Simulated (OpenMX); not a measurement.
**SnS2 (Berndtite-2T) under changes of volume**

One of the cells (22.432 Å³/atom); the others are scaled copies at fixed shape and fractional positions:

```
Sn S
1.0
     3.63900    0.00000    0.00000
    -1.81950    3.15147    0.00000
     0.00000    0.00000    5.86800
Sn S
1 2
Direct
  0.00000 0.00000 0.00000
  0.66667 0.33333 0.75000
  0.33333 0.66667 0.25000
```

```yaml
Program: OpenMX 3.8.5
Functional: LDA
Potentials_or_basis: OpenMX 2013 LDA set, Sn7.0-s3p2d2, S7.0-s2p2d1f1, fixed grid of 42 × 42 × 80 points
k_mesh: 9 × 9 × 5
Occupations: fermi-dirac, width 0.05 eV
Spin: no spin polarisation
```

```csv
volume (Å³/atom),energy over the lowest point (meV/atom),gap on the mesh (eV),largest force (eV/Å)
21.086,40.44,1.35,1.137
21.535,21.49,1.32,0.871
21.983,?,?,?
22.432,1.85,1.25,0.402
22.880,0.00,1.21,0.195
23.329,2.70,1.17,0.005
23.778,9.38,1.13,0.171
```

**Question.** What does the run at 21.983 Å³/atom give?

**Answer.** Energy over the lowest point 8.82 meV/atom; gap on the mesh 1.28 eV; largest force 0.627 eV/Å.

Worked out: A Birch-Murnaghan fit of order 3 (a polynomial in V^(-2/3)) to the other rows has its minimum at 22.83 Å³/atom with B0 = V·E''(V) = 83 GPa and B' = 4.6 at fixed shape and positions, which overstates the stiffness. It gives 8.85 meV/atom at 21.983 Å³/atom, against the run's 8.82. A straight line through the other rows of the gap, of slope -1.84 eV per unit of ln V, gives 1.28 eV, against the run's 1.28.

Energies are extrapolated to zero smearing.

Caveats: the basis has few d functions beyond the semicore shells, which can make volumes several per cent too large; spin-orbit coupling is left out, which moves the levels of the heavy elements; an odd mesh through Γ misses points on the zone boundary, where band edges often lie; the basis of atomic orbitals isn't converged, which shifts pressures, moduli and gaps; forces of over 1 eV/Å show positions far from the minimum, so gaps and moduli don't describe the material at rest (some runs).

Run times: 7 timed runs behind this (LDA single point; inputs of 3 atoms) took 89 s to 1.7 min of wall time each (median 97 s), on one thread of Arm Neoverse V2. Launch command: `openmx SnS2.dat -nt 1 > SnS2.std`. The hosts were shared with other jobs.
